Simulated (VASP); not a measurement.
**GaSe: single point with PBE**

GaSe:

```
Se Ga
1.0
     3.74200    0.00000    0.00000
    -1.87100    3.24067    0.00000
     0.00000    0.00000   15.91900
Se Ga
4 4
Direct
  0.65750 0.32846 0.39961
  0.33448 0.67092 0.89980
  0.67425 0.34228 0.10368
  0.33978 0.66184 0.60391
  0.68451 0.33967 0.81843
  0.33421 0.67454 0.32320
  0.67035 0.35403 0.67175
  0.33753 0.66735 0.17748
```

The cell isn't the ideal one: atoms moved at random, drawn with an rms of 0.05 Å.

```json
{
  "Program": "VASP 6.6.1",
  "Task": "single point",
  "Functional": "PBE",
  "Potentials or basis": "VASP PAW PBE potentials, release 64 (Se, Ga_d)",
  "Cutoff": "520 eV",
  "k mesh": "8 × 8 × 2",
  "Occupations": "fermi-dirac, width 0.05 eV",
  "Spin": "no spin polarisation"
}
```

```json
{
 "Pressure": "4.1 GPa",
 "Largest force": "1.671 eV/Å",
 "Band gap on the k mesh": "1.09 eV, direct"
}
```

Forces on the atoms (eV/Å):
```
Se   0.084  0.237 -0.101
Se   0.246  0.062 -0.720
Se   0.005 -0.157 -0.190
Se  -0.520  0.601 -1.037
Ga  -0.229 -0.077  1.653
Ga  -0.065 -0.216  1.176
Ga   0.500 -0.586  0.118
Ga  -0.022  0.135 -0.899
```

Stress tensor (GPa, compression positive):
```
 3.62 -0.26  0.85
-0.26  2.83 -0.07
 0.85 -0.07  5.94
```

Levels at points of the mesh, in eV from the valence-band top:
```csv
k point,band 34,band 35,band 36,band 37,band 38,band 39,band 40,band 41,band 42,band 43
"(0.00, 0.00, 0.00)",-1.12,-1.02,-0.81,-0.62,0.00,1.09,1.89,2.40,2.64,3.72
"(0.50, 0.00, 0.00)",-2.49,-2.33,-2.18,-1.96,-1.89,1.14,1.37,1.74,2.13,3.55
"(0.00, 0.50, 0.00)",-2.47,-2.30,-2.17,-1.97,-1.86,1.10,1.35,1.72,2.11,3.48
"(0.50, 0.50, 0.00)",-2.54,-2.32,-2.19,-1.98,-1.94,1.24,1.33,1.82,2.08,3.60
"(0.00, 0.00, 0.50)",-1.02,-0.88,-0.84,-0.79,-0.62,1.54,1.74,2.39,2.59,3.72
"(0.50, 0.00, 0.50)",-2.41,-2.34,-2.22,-2.19,-1.91,1.33,1.50,1.66,1.86,3.44
"(0.00, 0.50, 0.50)",-2.39,-2.29,-2.24,-2.12,-1.93,1.27,1.52,1.68,1.80,3.39
"(0.50, 0.50, 0.50)",-2.39,-2.32,-2.23,-2.18,-1.98,1.43,1.53,1.68,1.80,3.50
```

Run time: 19 min on 1 thread of Intel(R) Xeon(R) Platinum 8375C CPU @ 2.90GHz (Ice Lake), with other jobs on the host, peak memory 0.62 GiB.

A k mesh can miss the band edges.
